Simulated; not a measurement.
# NbIr3: how the settings move a single-point run

Question: which choices in the input matter for NbIr3?

Program: an electronic-structure code. Level of theory: reference: DFT, PBE, all-electron LAPW, scalar-relativistic. These are calculated values, not measurements.

**1. The structure to begin with**

Symmetry: Pm-3m, No. 221, cubic system. Conventional cell: a = 3.890 Å, b = 3.890 Å, c = 3.890 Å, α = 90.00°, β = 90.00°, γ = 90.00°. Around Nb (site symmetry m-3m) lie 12 Ir at 2.75 Å. Around Ir (site symmetry 4/mmm) lie 4 Nb at 2.75 Å and 8 Ir at 2.75 Å.

As a file:

```
CELL_PARAMETERS angstrom
3.89000 0.00000 0.00000
0.00000 3.89000 0.00000
0.00000 0.00000 3.89000
ATOMIC_POSITIONS crystal
Nb 0.00000 0.00000 0.00000
Ir 0.00000 0.50000 0.50000
Ir 0.50000 0.00000 0.50000
Ir 0.50000 0.50000 0.00000
```

**2. Baseline**

Input file input.yaml:

```yaml
crystal:
  lattice:
    - [3.89, 0.0, 0.0]
    - [0.0, 3.89, 0.0]
    - [0.0, 0.0, 3.89]
  atoms:
    - { symbol: Nb, position: [0.0, 0.0, 0.0] }
    - { symbol: Ir, position: [0.0, 0.5, 0.5] }
    - { symbol: Ir, position: [0.5, 0.0, 0.5] }
    - { symbol: Ir, position: [0.5, 0.5, 0.0] }
kpoints:
  mp_grid: { grid: [9, 9, 9] }
  band_path:
    path:
      - [0.0, 0.0, 0.0]
      - [0.0, 0.5, 0.0]
      - [0.5, 0.5, 0.0]
      - [0.0, 0.0, 0.0]
      - [0.5, 0.5, 0.5]
      - [0.0, 0.5, 0.0]
      - [0.5, 0.5, 0.5]
      - [0.5, 0.5, 0.0]
    npoints: 14
scf:
  occupations: { method: fermi_dirac, width: 0.03 }
hamiltonian:
  xc: pbe
  pseudopotentials: { kind: all_electron, lapw: { basis_error: 0.001 } }
output:
  forces: true
  stress: true
  eigenvalues: true
  populations: true
  dos: { projected: true, de: 0.2, e_range: [-14, 8] }
```

Command:

```console
dft run input.yaml --threads 1 --pin off --max-ram 3072MiB --backend cpu --events-out ev --progress --plain --runs-dir out
```

**3. Variant: dr2_threshold 1.0e-11, xc r2scan**

input.yaml, as its differences from that of step 2:

```diff
@@ -25,4 +25,5 @@
   occupations: { method: fermi_dirac, width: 0.03 }
+  convergence: { dr2_threshold: 1.0e-11 }
 hamiltonian:
-  xc: pbe
+  xc: r2scan
   pseudopotentials: { kind: all_electron, lapw: { basis_error: 0.001 } }
@@ -33,2 +34 @@
   populations: true
-  dos: { projected: true, de: 0.2, e_range: [-14, 8] }
```

What does the calculation give? Wanted: for each run, ending; energy change; pressure; gap; force.

The runs gave:

| run | ending | energy change | pressure (GPa) | gap (eV) | force (eV/Å) | cycles | time |
| --- | --- | --- | --- | --- | --- | --- | --- |
| reference | converged | - | 8.0 | 0.00 | 0.00 | 11 | 2.8 min |
| 1: dr2_threshold 1.0e-11, xc r2scan | converged | not comparable | 2.6 | 0.00 | 0.00 | 18 | 3.7 min |

Times don't compare one to one where runs were asked for different outputs or read a saved state (see the inputs); cycles may leave out searches for a lower state.

Residual by cycle in the longest SCF loop of each run; runs are numbered as in the table. The quantity is the density residual dr2, in eV.

| cycle | reference | run 1 |
| --- | --- | --- |
| 1 | 4.78 | 6.14 |
| 3 | 0.642 | 0.766 |
| 4 | 0.089 | 0.185 |
| 6 | 0.00671 | 0.00987 |
| 7 | 6.2e-4 | 6.0e-4 |
| 9 | 9.3e-6 | 1.6e-5 |
| 10 | 1.5e-7 | 1.3e-6 |
| 12 | - | 8.5e-8 |
| 13 | - | 1.5e-8 |
| 15 | - | 2.3e-10 |
| 16 | - | 3.2e-11 |
| 18 | - | 1.8e-12 |

What this shows: Total energies don't compare across a change of functional; the pressure goes from 8.0 to 2.6 GPa. At this fixed cell a lower pressure means that this functional prefers a smaller volume than the reference.

Timing: of two timed runs behind this (inputs of 4 atoms), the shorter took 2.8 min of wall time and the longer 3.7 min, on one thread of Arm Neoverse V1. The hosts were shared, and the program was a development build.
